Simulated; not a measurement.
EuNi2As2:

```
Eu As Ni
1.0
    -2.04372    2.04372    5.06339
     2.04372   -2.04372    5.06339
     2.04372    2.04372   -5.06339
Eu As Ni
1 2 2
Direct
  0.00000 0.00000 0.00000
  0.36460 0.36460 0.00000
  0.63540 0.63540 0.00000
  0.25000 0.75000 0.50000
  0.75000 0.25000 0.50000
```

The cell is a database's computed one.

* Program: an electronic-structure code
* Task: relaxation of cell and atoms
* Functional: PBEsol
* Potentials or basis: built-in PAW
* Cutoff: 420 eV (not typed: the program's choice for these potentials)
* k mesh: 9 × 9 × 9
* Occupations: fermi-dirac, width 0.05 eV
* Spin: collinear spin, ferromagnetic start
* Starting moments: [7.0, 0.0, 0.0, 1.0, 1.0] μB

At the start: volume 16.92 Å³/atom.

Question: Where does the relaxation end?

Answer: It ends after 5 steps and the volume is 16.20 Å³/atom (-4.3 %); space group I4/mmm (No. 139, to 0.05 Å); moment 6.76 μB per cell.

The path:
```csv
step,energy change (eV),largest force (eV/Å),volume (Å³)
1,0.0000,0.1175,84.59
2,-0.0498,0.0569,80.92
3,-0.0500,0.0109,81.03
4,-0.0501,0.0003,80.98
5,-0.0488,0.0001,80.98
```

Final structure:
```
Eu As Ni
1.0
    -2.01739    2.01739    4.97407
     2.01739   -2.01739    4.97407
     2.01739    2.01739   -4.97407
Eu As Ni
1 2 2
Cartesian
  0.0000 0.0000 0.0000
  0.0000 0.0000 3.6635
  0.0000 0.0000 6.2847
  2.0174 0.0000 2.4870
  0.0000 2.0174 2.4870
```

Caveat: the plane-wave basis is chosen anew once the cell has moved, so the energies of steps on either side of that aren't comparable; without U or exact exchange the f levels are misplaced, which can close gaps and shift moments and volumes; the PAW data sets come from PBE, with cores solved anew for the run's functional, which leaves a small shift of forces and pressure.

A run of the PBEsol cell relaxation behind this (5 atoms in its input) needed 3.4 min (wall time) on 2 threads of Arm Neoverse V2, with a peak memory of 0.78 GiB. Launch command: `dft run input.yaml --threads 2 --pin off --max-ram 5632MiB --backend cpu --events-out ev --progress --plain --runs-dir out`. The host was shared, so the time is rough. The program was a development build.
